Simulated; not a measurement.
GdSi in the FeB-type structure

Computed with an electronic-structure code (plane waves, PAW, 420 eV cutoff): PBE, scalar-relativistic, collinear spin, 4×8×6 k-mesh, Gaussian smearing of 0.05 eV. The datasets are the program's generated set soft_2.

```cif
data_structure
_symmetry_space_group_name_H-M 'Pnma'
_symmetry_Int_Tables_number 62
_cell_length_a 7.9879
_cell_length_b 3.8790
_cell_length_c 5.7615
_cell_angle_alpha 90.000
_cell_angle_beta 90.000
_cell_angle_gamma 90.000
_cell_volume 178.52
loop_
_atom_site_label
_atom_site_type_symbol
_atom_site_symmetry_multiplicity
_atom_site_Wyckoff_symbol
_atom_site_fract_x
_atom_site_fract_y
_atom_site_fract_z
_atom_site_occupancy
Gd1 Gd 4 c 0.82068 0.25000 0.11480 1
Si1 Si 4 c 0.96415 0.25000 0.62544 1
```

The start was a prototype's sites filled with these elements; the Crystallography Open Database holds the compound in this structure.

The run used a cell of 8 atoms; the mesh refers to it.

| Item | Value |
| --- | --- |
| Volume | 22.32 Å³/atom |
| Magnetic state | ferromagnetic |
| Site spin moments | Gd 7.05 μB |
| Spin moment of the cell | 29.08 μB |
| Bader charges | Gd 1.21; Si -1.21 e |
| f electrons (orthogonalised atomic orbitals) | Gd 7.09 |
| Bulk modulus (Birch–Murnaghan) | 82 GPa |
| Pressure derivative B0′ | 4.3 |

**Question.** Estimate the formation energy from the elements (0 K, uncorrected) at this level of theory (PBE).

**Answer.** -0.81 eV/atom.

**Question.** What does PBE give for the band gap?

**Answer.** zero (metallic).

**The experiment.** The Crystallography Open Database holds a cell as deposited of orthorhombic GdSi (space group Pnma), temperature not stated (1990, doi:10.1107/S0108270189011820): axes, shortest first, 3.858, 5.753, 7.973 Å, 22.12 Å³/atom.

**Comparison.** The computed cell (3.879, 5.762, 7.988 Å, 22.32 Å³/atom) differs from the database's by +0.9 % in volume, about +0.3 % in length. PBE usually overestimates volumes by a few per cent.

Without a U the 4f levels of Gd lie too near the Fermi level, so their share of the states there, and what hangs on it, is overstated. For elements this heavy, spin–orbit coupling would shift levels and gaps; it isn't included here. The run wasn't fully tested for a lower electronic state. Site moments are of spin, integrated over atomic spheres.

Cost: 8 of the runs behind this (inputs of 8 atoms) took 2.4 to 3.1 min of wall time each (median 2.7 min), on 4 threads of Arm Neoverse V1. Launch command: `dft run input.yaml --threads 4 --pin off --max-ram 8192MiB --backend cpu --events-out ev --progress --plain --runs-dir out`. The hosts were shared, so the times are rough. The program was a development build.
